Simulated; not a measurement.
## AlAs: zone-centre modes at 22 GPa

Computed with DFT PBE, scalar-relativistic, plane waves, PAW. Cutoff 420 eV, 12×12×6 k-points (Γ-centred), fixed occupations. No spin polarisation. Phonons by linear response, acoustic sum rule imposed.

The cell, relaxed at 22 GPa:
```
CELL_PARAMETERS angstrom
3.76169 0.00000 0.00000
-1.88085 3.25772 0.00000
0.00000 0.00000 6.21339
ATOMIC_POSITIONS crystal
Al 0.33333 0.66667 0.00157
Al 0.66667 0.33333 0.50157
As 0.33333 0.66667 0.37443
As 0.66667 0.33333 0.87443
```

Other phases may be more stable at this pressure. The run warned that the force constants aren't converged on this k mesh, so the frequencies and all that is formed from them are rough.

Optical modes at Γ (transverse, no macroscopic field); i marks an imaginary frequency:
| frequency (cm⁻¹) | degeneracy | IR intensity of the level ((D/Å)²/amu) |
| --- | --- | --- |
| 9 | 2 | 0.00 |
| 239 | 1 | 0.00 |
| 435 | 2 | 18.04 |
| 436 | 2 | 0.00 |
| 436 | 1 | 10.81 |
| 447 | 1 | 0.00 |

All 9 optical modes at Γ are real: no displacement of atoms at fixed cell lowers the energy to second order. Strains and modes at other wave vectors aren't tested by this run.

* Electronic dielectric constant ε∞ (principal values): 8.77, 8.77, 9.23
* Static dielectric constant ε0 (principal values): 10.1, 10.1, 10.8
* Refractive index √ε∞, mean: 2.99
* Kohn–Sham gap on the mesh: 1.60 eV
* Cost: 8.5 min on 1 thread of Arm Neoverse V1, on a shared host, peak memory 1.8 GiB

Born effective charges (e):
```json
{"atom": "Al (atom 1)", "Z*xx": "1.97", "Z*yy": "1.97", "Z*zz": "2.16", "mean": "2.03"}
{"atom": "As (atom 3)", "Z*xx": "-1.97", "Z*yy": "-1.97", "Z*zz": "-2.16", "mean": "-2.03"}
```

This wurtzite form isn't the usual stable structure of the compound at low pressure.